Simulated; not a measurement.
Turn this script for the program through its Python package into the input file that the command-line program reads.

The script, `run_scf.py`:
```python
"""Single point of LuCuSn."""

from pathlib import Path
import json

import dft as az
import numpy as np


def main() -> None:
    lucusn = (
        az.Lattice.from_parameters(4.450483, 4.450483, 7.1146, alpha=90.0, beta=90.0, gamma=120.0)
        .atom("Lu", (0.0, 0.0, 0.996276))
        .atom("Lu", (0.0, 0.0, 0.496276))
        .atom("Cu", (2 / 3, 1 / 3, 0.829149))
        .atom("Cu", (1 / 3, 2 / 3, 0.329149))
        .atom("Sn", (1 / 3, 2 / 3, 0.727139))
        .atom("Sn", (2 / 3, 1 / 3, 0.227139))
    )

    # settings of the run
    setup = (
        lucusn.calculation()
        .kpoints(spacing=0.26)
        .basis(470)
        .occupations(az.OccupationsMethod.FERMI_DIRAC)
        .pseudopotentials("paw")
        .functional("PBE")
        .density()
        .potential()
        .electron_localization_function()
        .output_files(volumetric_format="npy")
    )
    res = setup.run(threads=1)
    rep = res.report

    n_atoms = len(rep["lattice"]["sites"])
    print("F =", round(rep["free_energy_ev"], 4), "eV for", n_atoms, "atoms")
    print("E(sigma -> 0) =", round(rep["energy_sigma0_ev"], 4), "eV, TS =", round(rep["entropy_ts_ev"], 5), "eV")
    print("closed by", rep["closed_by"], "after", rep["n_iterations"], "iterations")

    keep = ["free_energy_ev", "energy_sigma0_ev", "fermi_energy_ev", "n_iterations", "converged", "magnetization_mub", "n_kpoints"]
    with open("lucusn.json", "w") as handle:
        json.dump({key: rep[key] for key in keep}, handle, indent=1)

    rho = res.density()
    total = sum(ch.density_e_per_ang3 for ch in rho.channels[:2]) if len(rho.channels) < 3 else rho.channels[0].density_e_per_ang3
    print("grid", rho.dims, "electrons", round(float(total.mean() * rho.cell_volume_ang3), 4))
    print(f"density range {total.min():.4f} to {total.max():.4f} e/A^3")
    print(np.array2string(total[:: max(rho.dims[0] // 8, 1), :: max(rho.dims[1] // 8, 1), 0], precision=3, suppress_small=True))

    folder = Path(res.write_results("fields"))
    for name in sorted(p.name for p in folder.glob("*.npy")):
        field = np.load(folder / name)
        print(f"{name:16s} {str(field.shape):16s} min {field.min():10.4f}  mean {field.mean():10.4f}  max {field.max():10.4f}")


if __name__ == "__main__":
    main()
```

```console
$ python run_scf.py
F = -54766.8499 eV for 6 atoms
E(sigma -> 0) = -54766.8341 eV, TS = 0.03155 eV
closed by deck_thresholds after 9 iterations
grid (32, 32, 54) electrons 116.0
density range 0.0487 to 65.1941 e/A^3
[[47.254  8.467  0.315  0.109  0.106  0.109  0.315  8.467]
 [ 8.467  8.467  0.681  0.091  0.072  0.072  0.091  0.681]
 [ 0.315  0.698  0.315  0.091  0.062  0.06   0.062  0.091]
 [ 0.109  0.167  0.167  0.109  0.072  0.06   0.06   0.072]
 [ 0.106  0.171  0.215  0.171  0.106  0.072  0.062  0.072]
 [ 0.109  0.171  0.252  0.252  0.171  0.109  0.091  0.091]
 [ 0.315  0.167  0.215  0.252  0.215  0.167  0.315  0.681]
 [ 8.467  0.698  0.167  0.171  0.171  0.167  0.698  8.467]]
elf.npy          (32, 32, 54)     min     0.0007  mean     0.2991  max     0.9198
rho.npy          (32, 32, 54)     min     0.0487  mean     0.9505  max    65.1941
v_es.npy         (32, 32, 54)     min   -87.7035  mean     8.4921  max    76.7026
v_tot.npy        (32, 32, 54)     min  -119.9051  mean    -2.6136  max    30.2836
```

`input.yaml`:
```yaml
crystal:
  lattice: { a: 4.450483, b: 4.450483, c: 7.1146, alpha: 90.0, beta: 90.0, gamma: 120.0 }
  atoms:
    - { symbol: Lu, position: [0.0, 0.0, 0.996276] }
    - { symbol: Lu, position: [0.0, 0.0, 0.496276] }
    - { symbol: Cu, position: [0.6666666666667, 0.3333333333333, 0.829149] }
    - { symbol: Cu, position: [0.3333333333333, 0.6666666666667, 0.329149] }
    - { symbol: Sn, position: [0.3333333333333, 0.6666666666667, 0.727139] }
    - { symbol: Sn, position: [0.6666666666667, 0.3333333333333, 0.227139] }
basis:
  ecutwfc: 470.0
kpoints:
  mp_grid: { kspacing: 0.26 }
hamiltonian:
  xc: pbe
  pseudopotentials: { kind: paw }
scf:
  occupations: { method: fermi_dirac }
output:
  write_density: true
  write_potential: true
  volumetric_format: npy
  elf: true
```

The program run on that file:
```console
$ dft run input.yaml --threads 1 --pin off --max-ram 3072MiB --backend cpu --events-out ev --progress --plain --runs-dir out
Engine: dft, x86_64-unknown-linux-gnu
Pseudopotentials: kind: paw
Pseudopotential: Lu, paw, valence charge 25, recommended cutoff 420 eV (normal), Lu.paw
Pseudopotential: Cu, paw, valence charge 19, recommended cutoff 420 eV (normal), Cu.paw
Pseudopotential: Sn, paw, valence charge 14, recommended cutoff 420 eV (normal), Sn.paw
Functional definition: PBE
  parameter kappa = 0.804
  parameter beta = 0.06672455060314922
  exchange = pbe_x(kappa = kappa, mu = beta*pi^2/3)
  correlation = pbe_c(beta = beta)
Crystal: 6 atoms, lattice volume = 122.038 Å³
Basis set: ecut = 470 eV, 2827 PW (Γ)
Bands: 70, of which v1, the nominal top of the filled ones, is band 58 counted from 1 (57 counted from 0)
Symmetry: 12 space group operations
Space group: P63mc (ITA 186), of the structure as read, at distance tolerance 5.0e-5 Å
k-points: 24 of 196 (time reversal used)
Non-local potential: Lu, projectors of the file, l = 0: 3, l = 1: 2, l = 2: 2, l = 3: 3
Non-local potential: Cu, projectors of the file, l = 0: 3, l = 1: 2, l = 2: 3, l = 3: 1
Non-local potential: Sn, projectors of the file, l = 0: 2, l = 1: 2, l = 2: 2, l = 3: 2
PAW form: soft (Blöchl's): semilocal exchange-correlation on the pseudo side does not see the compensation charge
PAW one-centre angular grid: Lu, 590 points (default); XC on 64 Gauss nodes
PAW one-centre angular grid: Cu, 590 points (default); XC on 64 Gauss nodes
PAW one-centre angular grid: Sn, 590 points (default); XC on 64 Gauss nodes
Initial density: superposition of atomic densities (neutral atoms: chi_scale 0, normalization atom), corrected by the library's trained network
Initial wavefunctions: pseudopotential atomic-orbital guess
Functional: x = pbe(κ = 0.804, μ = 0.2195149727645171), c = pbe(β = 0.06672455060314922)
SCF iter   1: F=—  HF=-54766.852367 eV  |F-HF|=—  |Δ(HF+E_count)|=         —  Δρ=1.75e-3  dr2=3.71e-3  ethr=1.77e-3  ⟨swp⟩=7.1  Hψ=7592  notcnv=0  defer=8
preconditioner: auto → Kerker (q_TF=auto, 2.705 Å⁻¹)  [metal: Δε(μ)=0.120 eV  Ē_g=14.018 eV  σ=0.100 eV  W_gap=0.29  n_scr=36 (ndim 8)  ℏωp=32.9 eV  f_vac=0.000  D(μ)=0.91/eV (n_scr^D=2)]
SCF iter   2: F=—  HF=-54766.850201 eV  |F-HF|=—  |Δ(HF+E_count)|=   2.17e-3  Δρ=9.98e-4  dr2=1.55e-3  ethr=3.19e-6  ⟨swp⟩=3.1  Hψ=4023  notcnv=0  defer=15
SCF iter   3: F=—  HF=-54766.850146 eV  |F-HF|=—  |Δ(HF+E_count)|=   5.47e-5  Δρ=5.82e-4  dr2=4.71e-4  ethr=1.33e-6  ⟨swp⟩=2.1  Hψ=2962  notcnv=0  defer=15
SCF iter   4: F=—  HF=-54766.849898 eV  |F-HF|=—  |Δ(HF+E_count)|=   2.48e-4  Δρ=2.54e-4  dr2=8.72e-5  ethr=4.06e-7  ⟨swp⟩=3.0  Hψ=3557  notcnv=0  defer=15
SCF iter   5: F=—  HF=-54766.849887 eV  |F-HF|=—  |Δ(HF+E_count)|=   1.11e-5  Δρ=1.58e-4  dr2=2.89e-5  ethr=7.52e-8  ⟨swp⟩=2.5  Hψ=3385  notcnv=0  defer=15
SCF iter   6: F=—  HF=-54766.849882 eV  |F-HF|=—  |Δ(HF+E_count)|=   4.53e-6  Δρ=6.46e-5  dr2=5.40e-6  ethr=2.49e-8  ⟨swp⟩=2.0  Hψ=2791  notcnv=0  defer=15
SCF iter   7: F=—  HF=-54766.849881 eV  |F-HF|=—  |Δ(HF+E_count)|=   1.76e-6  Δρ=2.74e-5  dr2=9.25e-7  ethr=4.66e-9  ⟨swp⟩=2.2  Hψ=3033  notcnv=0  defer=15
SCF iter   8: F=—  HF=-54766.849881 eV  |F-HF|=—  |Δ(HF+E_count)|=   2.20e-8  Δρ=9.07e-6  dr2=1.15e-7  ethr=7.97e-10  ⟨swp⟩=2.1  Hψ=2981  notcnv=0  defer=15
SCF iter   9: F=-54766.849881 eV  HF=-54766.849881 eV  |F-HF|=1.17e-8  |Δ(HF+E_count)|=   9.60e-9  Δρ=3.33e-6  dr2=2.09e-8  ethr=8.62e-11  ⟨swp⟩=10.0  Hψ=6862  notcnv=0
SCF 1 converged in 9 iterations: F = -54766.849881 eV  dr2 = 2.09e-8
  greatest PAW one-centre occupation: 1.000 electrons in one spin orbital (limit 2), on the Cu atom at site 3 (counted from 0), in its partial waves of l = 0
SCF converged after 9 iterations
Free energy (F): -54766.849881 eV
Harris-Foulkes:  -54766.849881 eV  (|F-HF|=1.17e-8)
Internal energy: -54766.818333 eV  (E = F + TS)
E sigma→0 (E₀):  -54766.834107 eV
Entropy (-TS):   -0.031548 eV (-5.258 meV/atom)
Fermi energy:    14.875166 eV
--- Per-component energies (eV) ---
  E_band       = -812.888960
  E_kinetic    = 1818.354324
  E_local      = -24072.966745  (includes V_loc(G=0)·N_el)
  E_nonlocal   = 1865.620509
  E_hartree    = 10718.381501
  E_xc         = -1383.154483
  E_vxc        = -944.047996  (∫ρ·V_xc dr)
  E_paw        = -26351.208880  (= ΣΔE_a)
  E_vpaw       = -916.607224  (= ΣTr[D̂ρ^β])
  E_aug_tail   = 0.000361  (compensation charges beyond the density's cutoff)
  E_ewald      = -17361.844920
  E_smearing   = -0.031548  (= −TS)
  E_closure    = 0.000000  (closes the sum)
  Σ components = -54766.849881   (vs F -54766.849881, Δ=0.00e0)
--- Band table (eV; the first three rows and the last of 24) ---
  k-point 0: bands = ["-98.1970", "-98.1970", "-55.6012", "-55.6012", "-55.6012", "-55.6012", "-55.4859", "-55.4859", "-41.4463", "-41.4395", "-12.2590", "-12.1683", "-12.1683", "-12.1457", "-12.1457", "-12.0465", "-6.1312", "-6.1312", "-6.1188", "-6.1188", "-6.1124", "-6.1079", "-6.0925", "-6.0925", "-6.0913", "-6.0913", "4.9403", "7.0714", "9.4412", "9.7494", "9.7494", "9.7542", "9.7679", "9.7679", "9.7797", "9.7839", "9.7839", "9.7900", "9.7911", "9.7922", "9.8072", "9.8072", "9.8205", "10.9772", "10.9772", "11.1996", "11.1996", "11.3871", "11.5227", "11.5227", "11.6948", "11.6948", "11.9405", "13.6455", "13.6455", "14.7243", "15.7207", "15.7207", "16.4248", "16.4248", "16.6572", "16.6572", "16.7657", "17.0529", "18.1535", "18.7079", "18.7079", "19.3294", "19.3294", "20.1894"]
  k-point 1: bands = ["-98.1970", "-98.1970", "-55.6012", "-55.6012", "-55.6012", "-55.6012", "-55.4859", "-55.4859", "-41.4453", "-41.4405", "-12.2285", "-12.1650", "-12.1650", "-12.1490", "-12.1490", "-12.0783", "-6.1287", "-6.1287", "-6.1197", "-6.1197", "-6.1117", "-6.1085", "-6.0933", "-6.0933", "-6.0921", "-6.0921", "5.1417", "6.5315", "9.6829", "9.7495", "9.7542", "9.7542", "9.7694", "9.7727", "9.7727", "9.7787", "9.7787", "9.7840", "9.7912", "9.7920", "9.8000", "9.8000", "10.2336", "11.0156", "11.0156", "11.1731", "11.1731", "11.3055", "11.5372", "11.5372", "11.6561", "11.6561", "12.1711", "13.8628", "13.8628", "14.4012", "15.3924", "15.3924", "15.9061", "15.9061", "16.2546", "16.8135", "17.1054", "17.1054", "18.6735", "18.6735", "18.9709", "19.3265", "19.8609", "20.3911"]
  k-point 2: bands = ["-98.1970", "-98.1970", "-55.6012", "-55.6012", "-55.6012", "-55.6012", "-55.4859", "-55.4859", "-41.4429", "-41.4429", "-12.1570", "-12.1570", "-12.1570", "-12.1570", "-12.1540", "-12.1540", "-6.1234", "-6.1234", "-6.1234", "-6.1234", "-6.1100", "-6.1100", "-6.0935", "-6.0935", "-6.0935", "-6.0935", "5.7145", "5.7145", "9.7332", "9.7332", "9.7662", "9.7662", "9.7662", "9.7662", "9.7734", "9.7734", "9.7852", "9.7852", "9.7852", "9.7852", "9.7916", "9.7916", "10.9877", "10.9877", "11.1002", "11.1002", "11.1002", "11.1002", "11.5853", "11.5853", "11.5853", "11.5853", "13.1041", "13.1041", "14.4687", "14.4687", "14.4687", "14.4687", "16.4398", "16.4398", "16.4398", "16.4398", "16.5928", "16.5928", "18.4123", "18.4123", "20.0411", "20.0411", "20.0411", "20.0411"]
  k-point 23: bands = ["-98.1970", "-98.1970", "-55.6012", "-55.6012", "-55.6012", "-55.6012", "-55.4859", "-55.4859", "-41.4424", "-41.4424", "-12.1811", "-12.1811", "-12.1727", "-12.1727", "-12.1503", "-12.1503", "-6.1262", "-6.1262", "-6.1230", "-6.1230", "-6.1035", "-6.1035", "-6.0902", "-6.0902", "-6.0877", "-6.0877", "7.1974", "7.1974", "9.7382", "9.7382", "9.7591", "9.7591", "9.7702", "9.7702", "9.7764", "9.7764", "9.7801", "9.7801", "9.7821", "9.7821", "9.7852", "9.7852", "10.1110", "10.1110", "11.0228", "11.0228", "11.3245", "11.3245", "11.5246", "11.5246", "11.7225", "11.7225", "11.8137", "11.8137", "12.2925", "12.2925", "13.8308", "13.8308", "15.9988", "15.9988", "17.2513", "17.2513", "18.0061", "18.0061", "19.1060", "19.1060", "19.6356", "19.6356", "20.1680", "20.1680"]
```

What to keep in mind:
- Absolute energies stand on the zero of these potentials, so only differences at equal settings mean something. A total without «per atom» is that of the cell as typed.
- The mesh is modest for a metal, so energies can be off by several to tens of meV an atom and pressures by half a GPa or more; differences at equal mesh fare better.
- Grid values close to the nuclei reflect the PAW or pseudopotential construction, not the all-electron fields.
- This cell is a computed structure, which may not be the phase found in nature.
- Cost: of the order of 26 core-seconds.

(Lines on the test bed's own set-up are left out of the output.)
